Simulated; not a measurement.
# InBrO: the cost of one run

Method: DFT PBE+D3(BJ), scalar-relativistic, plane waves, PAW.

## (1) The starting structure

It takes space group Pmmn (No. 59, orthorhombic). Conventional cell: a = 3.648 Å, b = 4.077 Å, c = 8.908 Å, α = 90.00°, β = 90.00°, γ = 90.00°. Around In (site symmetry mm2) lie 4 O at 2.14 to 2.25 Å and 2 Br at 2.68 Å. Br (site symmetry mm2) has 2 In at 2.68 Å as nearest neighbours. O (site symmetry mm2) has 4 In at 2.14 to 2.25 Å as nearest neighbours.

As a file:

```xyz
18
Lattice="3.6476 4.0772 0.0000 -7.2952 4.0772 0.0000 0.0000 0.0000 8.9079" Properties=species:S:1:pos:R:3 pbc="T T T"
In   -1.8238    6.1158    7.9144
In   -5.4714    6.1158    7.9144
In   -1.8238    2.0386    7.9144
In   -3.6476    4.0772    0.9935
In    0.0000    0.0000    0.9935
In    0.0000    4.0772    0.9935
Br   -3.6476    6.1158    5.9574
Br    0.0000    2.0386    5.9574
Br   -3.6476    2.0386    5.9574
Br   -1.8238    4.0772    2.9506
Br   -5.4714    4.0772    2.9506
Br    1.8238    4.0772    2.9506
O    -3.6476    6.1158    0.3279
O     0.0000    2.0386    0.3279
O    -3.6476    2.0386    0.3279
O    -1.8238    4.0772    8.5800
O    -5.4714    4.0772    8.5800
O     1.8238    4.0772    8.5800
```

It goes back to an entry of the Materials Project, which need not be the stable form.

No relaxation comes first: the listed cell is the starting point.

## (2) The perfect supercell on the trajectory's mesh

File input.yaml:

```yaml
crystal:
  lattice:
    - [3.64760392, 4.07717859, 0.0]
    - [-7.29520784, 4.07717859, 0.0]
    - [0.0, 0.0, 8.90792645]
  atoms:
    - { symbol: In, position: [0.8333333333, 0.6666666667, 0.88846919] }
    - { symbol: In, position: [0.5, 1.0, 0.88846919] }
    - { symbol: In, position: [0.1666666667, 0.3333333333, 0.88846919] }
    - { symbol: In, position: [0.3333333333, 0.6666666667, 0.11153081] }
    - { symbol: In, position: [0.0, 0.0, 0.11153081] }
    - { symbol: In, position: [0.6666666667, 0.3333333333, 0.11153081] }
    - { symbol: Br, position: [0.6666666667, 0.8333333333, 0.66877069] }
    - { symbol: Br, position: [0.3333333333, 0.1666666667, 0.66877069] }
    - { symbol: Br, position: [0.0, 0.5, 0.66877069] }
    - { symbol: Br, position: [0.5, 0.5, 0.33122931] }
    - { symbol: Br, position: [0.1666666667, 0.8333333333, 0.33122931] }
    - { symbol: Br, position: [0.8333333333, 0.1666666667, 0.33122931] }
    - { symbol: O, position: [0.6666666667, 0.8333333333, 0.03681074] }
    - { symbol: O, position: [0.3333333333, 0.1666666667, 0.03681074] }
    - { symbol: O, position: [0.0, 0.5, 0.03681074] }
    - { symbol: O, position: [0.5, 0.5, 0.96318926] }
    - { symbol: O, position: [0.1666666667, 0.8333333333, 0.96318926] }
    - { symbol: O, position: [0.8333333333, 0.1666666667, 0.96318926] }
  symmetry: { detect: false }
basis:
  ecutwfc: 420
kpoints:
  mp_grid: { grid: [2, 1, 1], shift: [0.5, 0.0, 0.0] }
hamiltonian:
  xc: pbe
  dispersion: d3bj
scf:
  occupations: { method: gaussian, width: 0.1 }
output:
  forces: true
  stress: true
  eigenvalues: true
```

On the command line:

```sh
$ dft run input.yaml --threads 4 --pin off --max-ram 5120MiB --backend cpu --events-out ev --progress --plain --runs-dir out
```

What time and memory should one allow on 4 threads of an x86-64 CPU, shared host?

About 1 s, with a peak of 0.59 GiB.
